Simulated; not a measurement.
A calculation with the unnamed code. Plane-wave DFT: natural occupations of the f shells on orthogonalised atomic orbitals at the end of the run, rising, by spin; atoms or cell relaxed as the task says.

```
cell
1.0
    -2.6426   -2.6426    5.7853
    -2.6426   -2.6426   -5.7853
     5.2851   -5.2851    0.0000
Nd Ca Mo O
1 3 4 16
Direct
  0.9998 0.0020 0.4988
  0.5013 0.4991 0.9989
  0.5013 0.9997 0.7533
  0.0007 0.4993 0.2447
  0.5008 0.5000 0.4988
  0.0014 0.9988 0.9989
  0.5001 0.0002 0.2467
  0.0001 0.4999 0.7511
  0.8698 0.0302 0.7961
  0.3704 0.5347 0.3024
  0.2219 0.8863 0.2920
  0.7212 0.3857 0.7975
  0.1136 0.7818 0.7059
  0.6143 0.2792 0.2004
  0.9697 0.1305 0.1991
  0.4658 0.6300 0.6953
  0.0409 0.3719 0.5498
  0.5378 0.8692 0.0521
  0.3897 0.2187 0.5468
  0.8843 0.7187 0.0478
  0.6271 0.9613 0.4454
  0.1312 0.4621 0.9457
  0.7808 0.6098 0.4483
  0.2816 0.1157 0.9502
```

Starting moments (μB): Nd 3; others 0.

| quantity | value |
| --- | --- |
| cell charge | 1 e |
| spin | collinear |
| scf start | searched state |
| lower state search | off |
| functional | PBE |
| wave cutoff | 420 eV |
| k mesh | 2, 2, 2 |
| k shift | 0.5, 0.5, 0.5 mesh steps |
| gaussian smearing | 0.02 eV |
| task | relax atoms |

Problem. How are the f shells occupied at the end?

Solution. 

| shell atom | shell element | shell spin | shell occupation 1 (e) | shell occupation 2 (e) | shell occupation 3 (e) | shell occupation 4 (e) | shell occupation 5 (e) | shell occupation 6 (e) | shell occupation 7 (e) |
| --- | --- | --- | --- | --- | --- | --- | --- | --- | --- |
| 1 | Nd | up | 0.03 | 0.03 | 0.04 | 0.06 | 0.99 | 0.99 | 0.99 |
| 1 | Nd | down | 0.01 | 0.02 | 0.02 | 0.02 | 0.02 | 0.03 | 0.04 |

Caveats: 4f shell without a U, which puts 4f levels too near the Fermi level; occupations loosely converged; open f or d shells may hold a state above the lowest; the supercell is small; state may not be the lowest; a known weakness of the program can leave open 4f or 5f shells on a higher state.

Time and hardware: 5 timed runs behind this took 2.7 s to 5.9 min of wall time each (median 28 s), on 8 threads of Arm Neoverse V1. Of these: PBE single point (24 atoms), 2.7 s; PBE cell relaxation (12 atoms), 28 s; PBE relaxation (24 atoms), 3.9 min; PBE phonon run, 5.9 min. Launch command: `dft run input.yaml --threads 8 --pin off --max-ram 14336MiB --backend cpu --events-out ev --progress --plain --runs-dir out`. The times give a sense of scale, and aren't a controlled comparison. The hosts were shared, and the program was a development build.
